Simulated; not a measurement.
The geometry is COD entry 9009035, unchecked; take it as a test cell. It is an old determination, and later ones may differ.

Sn₂Pt: DFT, PBE, all-electron LAPW, scalar-relativistic.

Command: `dft run input.yaml --threads 1 --pin off --max-ram 3072MiB --backend cpu --events-out ev --progress --plain --runs-dir out` The run took about 88 s on 1 thread of a shared machine.

```yaml
crystal:
  lattice:
    - [0.0, 3.2125, 3.2125]
    - [3.2125, 0.0, 3.2125]
    - [3.2125, 3.2125, 0.0]
  atoms:
    - { symbol: Sn, position: [0.25, 0.25, 0.25] }
    - { symbol: Sn, position: [0.75, 0.75, 0.75] }
    - { symbol: Pt, position: [0.0, 0.0, 0.0] }
kpoints:
  mp_grid: { grid: [10, 10, 10] }
  band_path:
    path:
      - [0.0, 0.0, 0.0]
      - [0.5, 0.0, 0.5]
      - [0.625, 0.25, 0.625]
      - [0.375, 0.375, 0.75]
      - [0.0, 0.0, 0.0]
      - [0.5, 0.5, 0.5]
      - [0.5, 0.25, 0.75]
      - [0.5, 0.0, 0.5]
    npoints: 8
scf:
  occupations: { method: fermi_dirac, width: 0.05 }
hamiltonian:
  xc: pbe
  pseudopotentials: { kind: all_electron, lapw: { basis_error: 0.0005 } }
output:
  forces: true
  stress: true
  eigenvalues: true
  populations: true
  dos: { projected: true, de: 0.2, e_range: [-14, 8] }
```

Output:

```
Sn: projections on atomic orbitals take those of the free atom 1s2 2s2 2p6 3s2 3p6 3d10 4s2 4p6 4d10 5s2 5p2, of charge +0.00 (hamiltonian.pseudopotentials.projection_atoms)
Pt: projections on atomic orbitals take those of the free atom 1s2 2s2 2p6 3s2 3p6 3d10 4s2 4p6 4d10 4f14 5s2 5p6 5d9 6s1, of charge +0.00 (hamiltonian.pseudopotentials.projection_atoms)
LAPW: plane waves up to 8.642 Å⁻¹, error target 5.0e-4 eV per atom; small_component_spin mean_spin; Sn in spheres of 1.383 Å, 22 of its electrons in bands, Dirac shells []; Pt in spheres of 1.399 Å, 42 of its electrons in bands, Dirac shells []
Engine: dft
Pseudopotentials: kind: all_electron
Pseudopotential: Sn, LAPW, valence charge 22, Koelling and Harmon's equation, gaussian nucleus
Pseudopotential: Pt, LAPW, valence charge 42, Koelling and Harmon's equation, gaussian nucleus
Functional definition: PBE
  parameter kappa = 0.804
  parameter beta = 0.06672455060314922
  exchange = pbe_x(kappa = kappa, mu = beta*pi^2/3)
  correlation = pbe_c(beta = beta)
Crystal: 3 atoms, lattice volume = 66.307 Å³
Basis set: ecut = 284.56913403210024 eV, 725 PW (Γ), exchange–correlation at level 2
Bands: 52, of which v1, the nominal top of the filled ones, is band 43 counted from 1 (42 counted from 0)
Symmetry: 48 space group operations
Space group: Fm-3m (ITA 225), of the structure as read, at distance tolerance 4.0e-5 Å
k-points: 47 of 1000
Non-local potential: Sn, projectors of the file, none
Non-local potential: Pt, projectors of the file, none
Initial density: superposition of atomic densities (chi_scale 0.1, normalization cell, long waves kept (reshape's long-wave potential 0.00 eV rms))
Initial wavefunctions: plane waves of lowest kinetic energy (no species holds an atomic orbital)
Functional: x = pbe(κ = 0.804, μ = 0.2195149727645171), c = pbe(β = 0.06672455060314922)
iter 1 solved again at ethr=2.95e-4 eV; its pass at ethr=1.00e-1 eV (dr2=2.54e-1 eV) is discarded
SCF iter   1: F=—  HF=-837137.779436 eV  |F-HF|=—  |Δ(HF+E_count)|=         —  Δρ=2.25e-2  dr2=2.55e-1  ethr=2.95e-4  ⟨swp⟩=2.6  Hψ=15914  notcnv=0
preconditioner: auto → LDOS  [metal: Δε(μ)=0.019 eV  Ē_g=19.381 eV  σ=0.050 eV  W_gap=0.10  n_scr=26 (ndim 8)  ℏωp=28.1 eV  f_vac=0.075  D(μ)=1.18/eV (n_scr^D=8)  β→1.0]
SCF iter   2: F=—  HF=-837137.706427 eV  |F-HF|=—  |Δ(HF+E_count)|=   7.30e-2  Δρ=7.24e-3  dr2=6.10e-2  ethr=2.95e-4  ⟨swp⟩=2.2  Hψ=7380  notcnv=0
preconditioner: auto → Resta (q_TF=auto, 2.849 Å⁻¹)  ε∞=3.0  [insulator: Δε(μ)=0.142 eV  Ē_g=19.847 eV  σ=0.050 eV  W_gap=0.54  n_scr=26 (ndim 8)  ℏωp=28.1 eV  f_vac=0.103  D(μ)=0.65/eV (n_scr^D=0)  ε∞_Penn≈3.0  β→0.5]
SCF iter   3: F=—  HF=-837137.458169 eV  |F-HF|=—  |Δ(HF+E_count)|=   2.48e-1  Δρ=5.79e-3  dr2=1.93e-2  ethr=7.10e-5  ⟨swp⟩=2.9  Hψ=7470  notcnv=0
SCF iter   4: F=—  HF=-837137.450755 eV  |F-HF|=—  |Δ(HF+E_count)|=         —  Δρ=2.33e-3  dr2=3.75e-3  ethr=2.24e-5  ⟨swp⟩=2.0  Hψ=6953  notcnv=0
the basis was enlarged: its passes take 465.2 KiB over the memory plan, 1 of 1 planned eigensolver slots
SCF iter   5: F=—  HF=-837137.451769 eV  |F-HF|=—  |Δ(HF+E_count)|=   1.01e-3  Δρ=8.47e-4  dr2=7.39e-4  ethr=4.36e-6  ⟨swp⟩=2.1  Hψ=6965  notcnv=0
iter 6 solved again at ethr=6.96e-8 eV; its pass at ethr=8.60e-7 eV (dr2=5.99e-5 eV) is discarded
SCF iter   6: F=—  HF=-837137.451993 eV  |F-HF|=—  |Δ(HF+E_count)|=   2.25e-4  Δρ=2.50e-4  dr2=5.99e-5  ethr=6.96e-8  ⟨swp⟩=2.0  Hψ=12072  notcnv=0
SCF iter   7: F=—  HF=-837137.451972 eV  |F-HF|=—  |Δ(HF+E_count)|=   2.08e-5  Δρ=1.16e-4  dr2=1.47e-5  ethr=6.96e-8  ⟨swp⟩=2.9  Hψ=7020  notcnv=0
SCF iter   8: F=—  HF=-837137.451989 eV  |F-HF|=—  |Δ(HF+E_count)|=   1.68e-5  Δρ=3.69e-5  dr2=1.47e-6  ethr=1.71e-8  ⟨swp⟩=3.0  Hψ=7303  notcnv=0
SCF iter   9: F=—  HF=-837137.451994 eV  |F-HF|=—  |Δ(HF+E_count)|=   4.48e-6  Δρ=1.05e-5  dr2=1.18e-7  ethr=1.71e-9  ⟨swp⟩=3.0  Hψ=7367  notcnv=0
SCF iter  10: F=-837137.451994 eV  HF=-837137.451994 eV  |F-HF|=2.10e-9  |Δ(HF+E_count)|=   2.44e-7  Δρ=2.14e-6  dr2=5.33e-9  ethr=1.38e-10  ⟨swp⟩=3.0  Hψ=7353  notcnv=0
SCF 1 converged in 10 iterations: F = -837137.451994 eV  dr2 = 5.33e-9
NSCF: frozen V_eff on 57 k-points
SCF converged after 10 iterations
Free energy (F): -837137.451994 eV
Harris-Foulkes:  -837137.451994 eV  (|F-HF|=2.10e-9)
Internal energy: -837137.444143 eV  (E = F + TS)
E sigma→0 (E₀):  -837137.448068 eV
Entropy (-TS):   -0.007851 eV (-2.617 meV/atom)
Fermi energy:    18.338480 eV
--- Per-component energies (eV) ---
  E_band       = -4990.464350
  E_kinetic    = 922463.957071
  E_xc         = -18692.685227
  E_electrostatic = -1740908.715986  (all electrons and nuclei)
  E_smearing   = -0.007851  (= −TS)
  E_closure    = 0.000000  (closes the sum)
  E_atoms      = -837122.438523  (free atoms, spherical and without spin; not in F)
  Σ components = -837137.451994   (vs F -837137.451994, Δ=0.00e0)
  Basis errors (estimates in eV, not in F): energy 1.7e-4 per atom: plane waves 1.5e-4 (8.5e-5 summed), levels above the bands 9.3e-80, relativity 2.1e-8, radial functions 2.1e-5, core shells 7.7e-8; eigenvalues (radial functions only) 7.9e-7; not estimated: angular momenta, meshes, grids; target (lapw.basis_error) 5.0e-4; muffin-tin radii Sn 1.383 Å, Pt 1.399 Å
--- Forces (eV/Å), atoms counted from 1 ---
  atom   1  Sn     0.00000000     0.00000000     0.00000000
  atom   2  Sn    -0.00000000     0.00000000    -0.00000000
  atom   3  Pt    -0.00000000     0.00000000     0.00000000
  max |Σ_I F_I| component: 4.63e-18 eV/Å
--- Stress (GPa, compression-positive) ---
        6.488325       0.000000       0.000000
        0.000000       6.488325      -0.000000
        0.000000      -0.000000       6.488325
  P = ⅓ Tr σ = 6.4883 GPa (64.883 kbar)
--- Band table (eV; the first three rows and the last of 47) ---
  k-point 0: bands = ["-285.4464", "-285.4464", "-285.4464", "-285.4149", "-285.4149", "-111.4339", "-111.4335", "-80.6516", "-67.2243", "-67.2243", "-67.2243", "-67.2214", "-67.2214", "-67.2214", "-49.1966", "-49.1738", "-49.1738", "-49.1738", "-49.1559", "-49.1559", "-49.1559", "-34.8927", "-34.8927", "-34.8927", "-3.6545", "-3.6545", "-3.5518", "-3.5518", "-3.5518", "-3.4085", "-3.4085", "-3.4085", "-3.2915", "-3.2915", "6.4806", "12.9844", "12.9844", "12.9844", "14.6569", "14.6569", "15.4392", "20.7326", "20.7326", "20.7326", "21.0491", "21.0491", "21.0491", "22.3132", "22.3132", "22.3132", "22.7222", "26.1111"]
  k-point 1: bands = ["-285.4464", "-285.4464", "-285.4464", "-285.4149", "-285.4149", "-111.4339", "-111.4335", "-80.6516", "-67.2243", "-67.2243", "-67.2243", "-67.2214", "-67.2214", "-67.2214", "-49.1966", "-49.1738", "-49.1738", "-49.1738", "-49.1559", "-49.1559", "-49.1559", "-34.8928", "-34.8927", "-34.8927", "-3.6458", "-3.6458", "-3.5505", "-3.5481", "-3.5481", "-3.4117", "-3.4117", "-3.4106", "-3.3007", "-3.3007", "6.5996", "12.6228", "13.0367", "13.0367", "14.6292", "14.6292", "15.8143", "19.1359", "20.0768", "20.0768", "21.3587", "21.3821", "21.3821", "22.2556", "22.6111", "22.6111", "24.1444", "26.6987"]
  k-point 2: bands = ["-285.4464", "-285.4464", "-285.4464", "-285.4149", "-285.4149", "-111.4338", "-111.4335", "-80.6516", "-67.2241", "-67.2241", "-67.2241", "-67.2217", "-67.2217", "-67.2216", "-49.1966", "-49.1738", "-49.1738", "-49.1738", "-49.1559", "-49.1559", "-49.1559", "-34.8929", "-34.8927", "-34.8927", "-3.6204", "-3.6204", "-3.5453", "-3.5375", "-3.5375", "-3.4212", "-3.4212", "-3.4183", "-3.3272", "-3.3272", "6.9508", "11.9037", "13.1735", "13.1735", "14.5751", "14.5751", "16.2177", "17.7915", "19.2456", "19.2456", "20.8544", "21.3643", "21.3643", "22.5879", "23.4712", "23.4712", "26.5591", "28.0900"]
  k-point 46: bands = ["-285.4464", "-285.4464", "-285.4464", "-285.4149", "-285.4149", "-111.4337", "-111.4336", "-80.6516", "-67.2247", "-67.2246", "-67.2234", "-67.2223", "-67.2211", "-67.2210", "-49.1966", "-49.1738", "-49.1738", "-49.1738", "-49.1559", "-49.1559", "-49.1559", "-34.8932", "-34.8930", "-34.8928", "-3.5881", "-3.5576", "-3.5473", "-3.5084", "-3.4753", "-3.4733", "-3.4521", "-3.4231", "-3.3995", "-3.3565", "9.9827", "10.3139", "11.9254", "13.0253", "14.3787", "14.5258", "14.6820", "14.7768", "16.0247", "19.6166", "21.5111", "22.0782", "24.0852", "24.8179", "26.6970", "28.1506", "28.5626", "29.5622"]
--- Löwdin populations: 3 sites ---
  site symbol       q [e]
     0     Sn     50.0218
     1     Sn     50.0218
     2     Pt     77.7608
  spilling = 0.001099 (of n_electrons = 178.000000)
```

populations.tsv:

```
# site	symbol	l	j	q
# orbitals = lowdin
# n_electrons = 178.000000
# spilling = 0.001099
# projection_atom_Sn: 1s2 2s2 2p6 3s2 3p6 3d10 4s2 4p6 4d10 5s2 5p2
# projection_atom_Pt: 1s2 2s2 2p6 3s2 3p6 3d10 4s2 4p6 4d10 4f14 5s2 5p6 5d9 6s1
0	Sn	0_1S	-	1.999999
0	Sn	0_2S	-	1.999964
0	Sn	0_3S	-	1.999452
0	Sn	0_4S	-	1.992378
0	Sn	0_5S	-	1.505793
0	Sn	1_2P	-	6.000000
0	Sn	1_3P	-	5.999964
0	Sn	1_4P	-	5.995831
0	Sn	1_5P	-	2.533872
0	Sn	2_3D	-	9.999999
0	Sn	2_4D	-	9.994519
1	Sn	0_1S	-	1.999999
1	Sn	0_2S	-	1.999964
1	Sn	0_3S	-	1.999452
1	Sn	0_4S	-	1.992378
1	Sn	0_5S	-	1.505793
1	Sn	1_2P	-	6.000000
1	Sn	1_3P	-	5.999964
1	Sn	1_4P	-	5.995831
1	Sn	1_5P	-	2.533872
1	Sn	2_3D	-	9.999999
1	Sn	2_4D	-	9.994519
2	Pt	0_1S	-	1.999999
2	Pt	0_2S	-	1.999978
2	Pt	0_3S	-	1.999729
2	Pt	0_4S	-	1.997364
2	Pt	0_5S	-	1.965052
2	Pt	0_6S	-	0.759806
2	Pt	1_2P	-	6.000000
2	Pt	1_3P	-	5.999999
2	Pt	1_4P	-	5.999925
2	Pt	1_5P	-	5.993010
2	Pt	2_3D	-	10.000000
2	Pt	2_4D	-	9.999978
2	Pt	2_5D	-	9.045959
2	Pt	3_4F	-	13.999975
```
